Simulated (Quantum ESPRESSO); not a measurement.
# ZnSe (Stilleite) (F-43m) in Quantum ESPRESSO: a series of runs, part 5 of 5

Quantum ESPRESSO 7.5.

## 6. Berry-phase polarisation, WC

Input file pw.in:

```
&CONTROL
  calculation = 'scf'
  prefix = 'pwscf'
  outdir = './tmp'
  pseudo_dir = './pseudo'
  tprnfor = .true.
  tstress = .true.
  disk_io = 'low'
/
&SYSTEM
  ibrav = 0
  nat = 2
  ntyp = 2
  ecutwfc = 54
  ecutrho = 324
  nbnd = 15
  input_dft = 'wc'
  occupations = 'smearing'
  smearing = 'fd'
  degauss = 0.00367493
/
&ELECTRONS
  conv_thr = 4d-10
  electron_maxstep = 120
  mixing_beta = 0.5
/
ATOMIC_SPECIES
Se    78.9710 Se.GGA_PBE-JTH.UPF
Zn    65.3800 Zn.GGA_PBE-JTH.UPF
CELL_PARAMETERS angstrom
   0.0000000000    2.8338000000    2.8338000000
   2.8338000000    0.0000000000    2.8338000000
   2.8338000000    2.8338000000    0.0000000000
ATOMIC_POSITIONS angstrom
Se     4.2507000000    4.2507000000    4.2507000000
Zn     0.0000000000    0.0000000000    0.0000000000
K_POINTS automatic
6 6 6 0 0 0
```

Input file scf2.in:

```
&CONTROL
  calculation = 'scf'
  prefix = 'pwscf'
  outdir = './tmp'
  pseudo_dir = './pseudo'
  tprnfor = .true.
  tstress = .true.
  disk_io = 'low'
/
&SYSTEM
  ibrav = 0
  nat = 2
  ntyp = 2
  ecutwfc = 54
  ecutrho = 324
  nbnd = 15
  input_dft = 'wc'
  occupations = 'fixed'
/
&ELECTRONS
  conv_thr = 1d-11
  electron_maxstep = 120
  mixing_beta = 0.5
  startingpot = 'file'
  startingwfc = 'file'
/
ATOMIC_SPECIES
Se    78.9710 Se.GGA_PBE-JTH.UPF
Zn    65.3800 Zn.GGA_PBE-JTH.UPF
CELL_PARAMETERS angstrom
   0.0000000000    2.8338000000    2.8338000000
   2.8338000000    0.0000000000    2.8338000000
   2.8338000000    2.8338000000    0.0000000000
ATOMIC_POSITIONS angstrom
Se     4.2507000000    4.2507000000    4.2507000000
Zn     0.0000000000    0.0000000000    0.0000000000
K_POINTS automatic
6 6 6 0 0 0
```

Input file berry1.in:

```
&CONTROL
  calculation = 'nscf'
  prefix = 'pwscf'
  outdir = './tmp'
  pseudo_dir = './pseudo'
  disk_io = 'low'
  lberry = .true.
  gdir = 1
  nppstr = 12
/
&SYSTEM
  ibrav = 0
  nat = 2
  ntyp = 2
  ecutwfc = 54
  ecutrho = 324
  input_dft = 'wc'
  occupations = 'fixed'
  nosym = .true.
/
&ELECTRONS
  conv_thr = 1d-09
  electron_maxstep = 120
  mixing_beta = 0.5
  diago_david_ndim = 4
  startingwfc = 'random'
/
ATOMIC_SPECIES
Se    78.9710 Se.GGA_PBE-JTH.UPF
Zn    65.3800 Zn.GGA_PBE-JTH.UPF
CELL_PARAMETERS angstrom
   0.0000000000    2.8338000000    2.8338000000
   2.8338000000    0.0000000000    2.8338000000
   2.8338000000    2.8338000000    0.0000000000
ATOMIC_POSITIONS angstrom
Se     4.2507000000    4.2507000000    4.2507000000
Zn     0.0000000000    0.0000000000    0.0000000000
K_POINTS automatic
12 6 6 0 0 0
```

Input file berry2.in:

```
&CONTROL
  calculation = 'nscf'
  prefix = 'pwscf'
  outdir = './tmp'
  pseudo_dir = './pseudo'
  disk_io = 'low'
  lberry = .true.
  gdir = 2
  nppstr = 12
/
&SYSTEM
  ibrav = 0
  nat = 2
  ntyp = 2
  ecutwfc = 54
  ecutrho = 324
  input_dft = 'wc'
  occupations = 'fixed'
  nosym = .true.
/
&ELECTRONS
  conv_thr = 1d-09
  electron_maxstep = 120
  mixing_beta = 0.5
  diago_david_ndim = 4
  startingwfc = 'random'
/
ATOMIC_SPECIES
Se    78.9710 Se.GGA_PBE-JTH.UPF
Zn    65.3800 Zn.GGA_PBE-JTH.UPF
CELL_PARAMETERS angstrom
   0.0000000000    2.8338000000    2.8338000000
   2.8338000000    0.0000000000    2.8338000000
   2.8338000000    2.8338000000    0.0000000000
ATOMIC_POSITIONS angstrom
Se     4.2507000000    4.2507000000    4.2507000000
Zn     0.0000000000    0.0000000000    0.0000000000
K_POINTS automatic
6 12 6 0 0 0
```

Input file berry3.in:

```
&CONTROL
  calculation = 'nscf'
  prefix = 'pwscf'
  outdir = './tmp'
  pseudo_dir = './pseudo'
  disk_io = 'low'
  lberry = .true.
  gdir = 3
  nppstr = 12
/
&SYSTEM
  ibrav = 0
  nat = 2
  ntyp = 2
  ecutwfc = 54
  ecutrho = 324
  input_dft = 'wc'
  occupations = 'fixed'
  nosym = .true.
/
&ELECTRONS
  conv_thr = 1d-09
  electron_maxstep = 120
  mixing_beta = 0.5
  diago_david_ndim = 4
  startingwfc = 'random'
/
ATOMIC_SPECIES
Se    78.9710 Se.GGA_PBE-JTH.UPF
Zn    65.3800 Zn.GGA_PBE-JTH.UPF
CELL_PARAMETERS angstrom
   0.0000000000    2.8338000000    2.8338000000
   2.8338000000    0.0000000000    2.8338000000
   2.8338000000    2.8338000000    0.0000000000
ATOMIC_POSITIONS angstrom
Se     4.2507000000    4.2507000000    4.2507000000
Zn     0.0000000000    0.0000000000    0.0000000000
K_POINTS automatic
6 6 12 0 0 0
```

Potentials or basis: JTH 2.0 PBE.

The run is started by

```bash
OMP_NUM_THREADS=1 pw.x -in pw.in > pw.out
OMP_NUM_THREADS=1 pw.x -in scf2.in > scf2.out
OMP_NUM_THREADS=1 pw.x -in berry1.in > berry1.out
OMP_NUM_THREADS=1 pw.x -in berry2.in > berry2.out
OMP_NUM_THREADS=1 pw.x -in berry3.in > berry3.out
```

pw.out:

```text
This program is part of the open-source Quantum ESPRESSO suite
     for quantum simulation of materials; please cite
         "P. Giannozzi et al., J. Phys.:Condens. Matter 21 395502 (2009);
         "P. Giannozzi et al., J. Phys.:Condens. Matter 29 465901 (2017);
         "P. Giannozzi et al., J. Chem. Phys. 152 154105 (2020);
     in publications or presentations arising from this work. More details at

     file Se.GGA_PBE-JTH.UPF: wavefunction(s)  0S 4P 0P renormalized
     file Zn.GGA_PBE-JTH.UPF: wavefunction(s)  0S 0P 0P 3D 0D renormalized

     IMPORTANT: XC functional enforced from input :
     Exchange-correlation= WC
                           (   1   4  11   4   0   0   0)
     Any further DFT definition will be discarded
     Please, verify this is what you really want

     Message from routine setup:
     using ibrav=0 with symmetry is DISCOURAGED, use correct ibrav instead

     G-vector sticks info
     --------------------
     sticks:   dense  smooth     PW     G-vecs:    dense   smooth      PW
     Sum        1285     847    253                30395    16457    2733

     Using Slab Decomposition

     bravais-lattice index     =            0
     lattice parameter (alat)  =       7.5733  a.u.
     unit-cell volume          =     307.1384 (a.u.)^3
     number of atoms/cell      =            2
     number of atomic types    =            2
     number of electrons       =        18.00
     number of Kohn-Sham states=           15
     kinetic-energy cutoff     =      54.0000  Ry
     charge density cutoff     =     324.0000  Ry
     scf convergence threshold =      4.0E-10
     mixing beta               =       0.5000
     number of iterations used =            8  plain     mixing
[... 234 lines left out ...]

    -6.9534  -0.5935  -0.5892  -0.5707  -0.2935  -0.2619   2.8765   4.4473
     5.5342   9.4043  11.5787  12.3801  12.5842  15.3326  17.0934

          k = 0.4714 0.0000-0.0000 (  2064 PWs)   bands (ev):
[... 11 lines left out ...]
    -6.3834  -0.5513  -0.4680  -0.3218  -0.2693  -0.0494   1.2057   2.7290
     4.3833   9.6442  12.1583  14.2101  14.3852  15.2371  17.0766

          k =-0.7071 0.0000 0.0000 (  2044 PWs)   bands (ev):

    -6.3160  -0.6214  -0.3957  -0.3957  -0.2273  -0.1027   1.1241   3.7156
     3.7156   8.7427   9.2744  16.4881  17.1013  17.1013  20.0174

          k =-0.2357-0.4714 0.7071 (  2061 PWs)   bands (ev):
[... 6 lines left out ...]
    -6.3834  -0.5363  -0.4815  -0.3156  -0.2835  -0.0354   1.1313   3.0443
     4.0176  10.6214  11.3517  12.9604  14.8044  15.6432  18.9096

          k =-0.7071 0.2357 0.0000 (  2058 PWs)   bands (ev):

    -6.3121  -0.5524  -0.4332  -0.3599  -0.2626  -0.0080   1.1714   3.2634
     3.3297  10.2506  10.6495  14.0972  14.4211  17.4683  19.7814

     the Fermi energy is     6.5127 ev

!    total energy              =    -431.37016958 Ry
     total all-electron energy =      -431.370170 Ry
     estimated scf accuracy    <          1.9E-11 Ry
     smearing contrib. (-TS)   =      -0.00000002 Ry
     internal energy E=F+TS    =    -431.37016956 Ry

     The total energy is F=E-TS. E is the sum of the following terms:
     one-electron contribution =     -90.54598216 Ry
     hartree contribution      =      44.31028130 Ry
     xc contribution           =     -27.23623871 Ry
     ewald contribution        =     -87.83710089 Ry
     one-center paw contrib.   =    -270.06112911 Ry

     convergence has been achieved in  11 iterations

     negative rho (up, down):  4.877E-04 0.000E+00

     Forces acting on atoms (cartesian axes, Ry/au):

     atom    1 type  1   force =    -0.00000000    0.00000000    0.00000000
     atom    2 type  2   force =     0.00000000   -0.00000000   -0.00000000

     Total force =     0.000000     Total SCF correction =     0.000000

     Computing stress (Cartesian axis) and pressure

     negative rho (up, down):  4.877E-04 0.000E+00
          total   stress  (Ry/bohr**3)                   (kbar)     P=      -11.37
  -0.00007728  -0.00000000   0.00000000          -11.37       -0.00        0.00
   0.00000000  -0.00007728   0.00000000            0.00      -11.37        0.00
   0.00000000   0.00000000  -0.00007728            0.00        0.00      -11.37

=------------------------------------------------------------------------------=
   JOB DONE.
=------------------------------------------------------------------------------=
```

Wall time 3.1 min (1 thread of Arm Neoverse V1, shared host); peak memory 0.15 GiB.

What came out:

```yaml
Free_energy: -5869.0901 eV
Pressure_after_relaxing: -1.1 GPa
Band_gap_on_the_k_mesh: 1.13 eV, direct
```

Berry-phase polarisation along the lattice vectors (C/m²): 0.704, 0.704, 0.704; quanta: 2.822, 2.822, 2.822

Berry phases in units of 2π:
```
direction  ionic  electronic  their sum is defined modulo
       a1  0.500      -0.001                            2
       a2  0.500      -0.001                            2
       a3  0.500      -0.001                            2
```

Caveat: the potentials were made for another functional, which shifts forces and pressure.

## 7. Overview

```tsv
task	level	potentials or basis	k mesh	cutoff (eV)	k points per string	pressure (GPa)
phonons	BLYP	PseudoDojo 0.4.1 SR PBE standard	6 × 6 × 6, shifted	1170	-	-
phonons	PBE	SSSP 1.3 efficiency PBE	6 × 6 × 6, shifted	748	-	0.0
phonons	PBE	SG15 PBE 1.2	6 × 6 × 6, shifted	952	-	0.0
Berry-phase polarisation	WC	JTH 2.0 PBE	6 × 6 × 6	735	12 × 12 × 12	-1.1
```

Alike in all rows: no spin polarisation; cell relaxed; smearing fermi-dirac 0.05 eV.

Caveats: the potentials were made for another functional, which shifts forces and pressure (some runs); the acoustic modes lie far from zero, so the frequencies are unreliable (some runs); the local potential of these files has a noisy tail that shifts the pressure, which isn't listed (some runs); the shifted mesh misses Γ, where the gap is smaller or closed, so treating the crystal as an insulator may be wrong and the dielectric response too small (some runs).

Absolute energies hang on the potentials; compare differences alone.

## 8. Against experiment

Step 2. Against the measured high-frequency dielectric constant of ZnSe, 5.9 (a printed reference work, textbook), the calculated 7.27 is off by +23.2 %.

Step 3. Measured high-frequency dielectric constant of ZnSe: 5.9 (a printed reference work, textbook). This calculation gives 7.61 (+29.0 %).

Step 4. Against the measured high-frequency dielectric constant of ZnSe, 5.9 (a printed reference work, textbook), the calculated 7.35 is off by +24.6 %.

Step 5. A measured high-frequency dielectric constant of ZnSe is 5.9 (a printed reference work, textbook); the calculated 7.42 misses it by +25.8 %.

Step 6. Against the measured gap of ZnSe, 2.695 eV (an exciton energy, a little under the gap; 300 K; “Alloy Disordering Effects on the Thermal Conductivity and Energy Gap Temperature Dependence of Cd1−xZnxSe Ternary Crystals Grown by the Bridgman Method”, 2023, pmc:10253836), the calculated 1.13 eV is off by -1.57 eV. So large a miss can be the level of theory's own, or it may mean another phase, state or a wrong row. Spin-orbit coupling on Se is left out. The value is that of WC, without temperature or zero-point motion. Semilocal functionals fall short of measured gaps as a rule.
